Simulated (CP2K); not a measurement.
Crystal: KI.

```
I K
1.0
     4.29120    0.00000    0.00000
     0.00000    4.29120    0.00000
     0.00000    0.00000    4.29120
I K
1 1
Direct
  0.50000 0.50000 0.50000
  0.00000 0.00000 0.00000
```

Measurements of this composition are mostly on another form, of space group No. 225.

```yaml
Program: CP2K 2026.2
Task: single point
Functional: PBE
Potentials_or_basis: POTENTIAL_UZH I GTH-PBE-q7, K GTH-PBE-q9; TZVP-MOLOPT-PBE-GTH basis
Density_cutoff: 6123 eV
k_mesh: 6 × 6 × 6
Occupations: fermi-dirac, width 0.05 eV
Spin: no spin polarisation
```

On this cell: pressure 0.6 GPa; largest force zero by symmetry; band gap on the k mesh 3.32 eV, indirect (least direct gap 3.69 eV).

The same run follows on a disturbed copy (atoms moved at random, drawn with an rms of 0.05 Å):

```
I K
1.0
     4.29120    0.00000    0.00000
     0.00000    4.29120    0.00000
     0.00000    0.00000    4.29120
I K
1 1
Direct
  0.50744 0.48678 0.49268
  0.00179 0.00692 0.00960
```

**Question.** What changes?

**Answer.** The energy moves by +2.0 meV/atom; pressure 0.6 GPa; largest force 0.071 eV/Å; band gap on the k mesh 3.33 eV, indirect (least direct gap 3.69 eV).

Forces in eV/Å, atoms in the order of the input:
```
I   -0.015  0.053  0.044
K    0.015 -0.053 -0.044
```

Caveats: spin-orbit coupling is left out, which moves the levels of the heavy elements; the basis of atomic orbitals isn't converged, which shifts pressures, moduli and gaps.

A k mesh can miss the band edges.

Of two timed runs behind this (PBE single point; inputs of 2 atoms), the shorter took 29 s of wall time and the longer 30 s, on one thread of Intel Xeon Platinum 8259CL (Skylake/Cascade Lake). Launch command: `OMP_NUM_THREADS=1 cp2k.psmp -i ki_scf.inp -o ki_scf.out`. The hosts were shared, so the times are rough.
